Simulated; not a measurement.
CdCu2GeSe4:

```
Cd Se Ge Cu
1.0
    -2.87410    2.87410    5.52665
     2.87410   -2.87410    5.52665
     2.87410    2.87410   -5.52665
Cd Se Ge Cu
1 4 1 2
Direct
  0.00000 0.00000 0.00000
  0.13680 0.59580 0.00000
  0.86320 0.86320 0.45900
  0.59580 0.13680 0.00000
  0.40420 0.40420 0.54100
  0.50000 0.50000 0.00000
  0.75000 0.25000 0.50000
  0.25000 0.75000 0.50000
```

A run of the program on this cell left the log below. Logs are shortened: lines on timing, memory, paths and dates and some standing lists are left out, and cuts for length are marked.

```text
Warning: RAYON_NUM_THREADS=4 ignored (pool sized by the plan → 4); use --threads N
scf.n_extra_bands = 20 over 68 filled bands (N_el = 136.0): the run solves 88 bands
[... 88 lines left out ...]
  k-point 1: bands = ["-106.5514", "-106.5514", "-96.6782", "-62.4273", "-62.4272", "-62.4272", "-62.4272", "-62.3646", "-62.3646", "-56.8662", "-56.8223", "-56.8223", "-40.0027", "-40.0026", "-40.0023", "-40.0023", "-39.9692", "-39.9692", "-39.9688", "-39.9688", "-39.9490", "-39.9489", "-39.9489", "-39.9488", "-39.8506", "-39.8506", "-39.8504", "-39.8504", "-39.8502", "-39.8501", "-39.8501", "-39.8501", "-17.3931", "-17.3931", "-17.3833", "-17.3532", "-17.3495", "-6.3186", "-4.9488", "-4.9083", "-4.8763", "-0.5128", "-0.1730", "-0.1477", "-0.1412", "-0.0867", "0.1841", "3.3970", "3.5165", "3.8678", "4.1602", "4.4875", "4.9468", "5.1855", "5.3761", "5.5605", "5.6852", "6.0375", "6.9480", "6.9486", "7.0121", "7.0701", "7.1939", "7.3064", "7.5293", "8.0811", "8.5498", "8.8221", "9.9504", "11.3468", "11.8404", "12.5955", "12.6989", "12.8595", "14.1250", "14.1477", "14.2338", "15.1835", "16.1564", "16.1904", "17.1173", "17.6291", "17.6762", "18.3179", "18.4368", "19.0164", "19.2747", "19.4369"]
  k-point 2: bands = ["-106.5514", "-106.5514", "-96.6782", "-62.4273", "-62.4272", "-62.4272", "-62.4272", "-62.3646", "-62.3646", "-56.8662", "-56.8223", "-56.8223", "-40.0027", "-40.0025", "-40.0023", "-40.0023", "-39.9692", "-39.9692", "-39.9688", "-39.9688", "-39.9490", "-39.9490", "-39.9490", "-39.9488", "-39.8506", "-39.8505", "-39.8505", "-39.8504", "-39.8502", "-39.8501", "-39.8501", "-39.8501", "-17.3931", "-17.3931", "-17.3833", "-17.3532", "-17.3495", "-6.1264", "-5.0775", "-5.0027", "-4.9267", "-0.5100", "-0.1543", "-0.1515", "-0.1391", "-0.0752", "0.2606", "3.0894", "3.1916", "3.8602", "4.6013", "4.6849", "4.9558", "5.1094", "5.4122", "5.4716", "5.8062", "5.9459", "6.9072", "6.9546", "7.1006", "7.1492", "7.3839", "7.5306", "7.6631", "7.9284", "8.0854", "8.6413", "10.2630", "11.4697", "12.3109", "12.3355", "12.8900", "13.5322", "14.2725", "14.5228", "14.5459", "15.0803", "15.4908", "16.1700", "16.6651", "17.5244", "17.5269", "17.8474", "17.9634", "18.1593", "18.2065", "19.6734"]
  k-point 39: bands = ["-106.5514", "-106.5514", "-96.6781", "-62.4273", "-62.4273", "-62.4272", "-62.4272", "-62.3646", "-62.3646", "-56.8662", "-56.8223", "-56.8223", "-40.0029", "-40.0023", "-40.0023", "-40.0023", "-39.9693", "-39.9691", "-39.9688", "-39.9688", "-39.9491", "-39.9489", "-39.9489", "-39.9487", "-39.8506", "-39.8506", "-39.8504", "-39.8504", "-39.8503", "-39.8501", "-39.8501", "-39.8500", "-17.3930", "-17.3930", "-17.3833", "-17.3532", "-17.3495", "-5.9789", "-5.4543", "-4.9221", "-4.8724", "-0.3774", "-0.2206", "-0.1630", "-0.1376", "-0.1000", "0.3041", "3.6169", "3.6382", "3.8580", "4.3132", "4.3683", "5.2127", "5.2745", "5.3440", "5.4495", "6.2573", "6.3039", "6.6275", "6.9229", "6.9745", "7.1232", "7.2203", "7.2355", "7.5823", "7.6521", "8.0566", "8.2737", "10.5628", "11.2760", "11.4067", "11.7278", "11.7593", "13.2254", "13.5676", "13.6964", "14.7184", "15.0632", "15.8476", "16.6973", "17.3363", "17.4888", "18.3088", "18.3684", "18.8804", "19.0863", "19.7144", "20.0429"]
```

Q: Write the input and the command behind it.

A: Band structure with r2SCAN, no spin polarisation. The files as run (others can give the same):

input.yaml
```yaml
crystal:
  lattice:
    - [-2.8741, 2.8741, 5.52665]
    - [2.8741, -2.8741, 5.52665]
    - [2.8741, 2.8741, -5.52665]
  atoms:
    - { symbol: Cd, position: [0.0, 0.0, 0.0] }
    - { symbol: Se, position: [0.1368, 0.5958, 0.0] }
    - { symbol: Se, position: [0.8632, 0.8632, 0.459] }
    - { symbol: Se, position: [0.5958, 0.1368, 0.0] }
    - { symbol: Se, position: [0.4042, 0.4042, 0.541] }
    - { symbol: Ge, position: [0.5, 0.5, 0.0] }
    - { symbol: Cu, position: [0.75, 0.25, 0.5] }
    - { symbol: Cu, position: [0.25, 0.75, 0.5] }
hamiltonian:
  xc: r2scan
  pseudopotentials: { kind: paw }
kpoints:
  mp_grid: { grid: [7, 7, 7] }
  band_path:
    path:
      - [[0.0, 0.0, 0.0], [0.0, 0.0, 0.5], [-0.1352227706, 0.1352227706, 0.5], [-0.3176113853, 0.3176113853, 0.3176113853], [0.0, 0.0, 0.0], [0.5, 0.5, -0.5], [0.3176113853, 0.6823886147, -0.3176113853], [0.0, 0.5, 0.0], [0.25, 0.25, 0.25], [0.5, 0.5, -0.1352227706], [0.5, 0.5, -0.5]]
      - [[0.0, 0.0, 0.5], [0.25, 0.25, 0.25]]
    npoints: 10
scf:
  occupations: { method: fermi_dirac, width: 0.05 }
  n_extra_bands: 20
output:
  forces: true
  stress: true
  eigenvalues: true
  fatbands: false
```

Potentials or basis: built-in PAW.
The run is started by
```sh
$ dft run input.yaml --threads 4 --pin off --max-ram 11264MiB --backend cpu --events-out ev --progress --plain --runs-dir out
```

Time and hardware: the r2SCAN band structure behind this (8 atoms in its input) took 64 s (wall time) on 4 threads of AMD EPYC 7R13 (Zen 3), with a peak memory of 2 GiB. The host was shared, so the time is rough. The program was a development build.
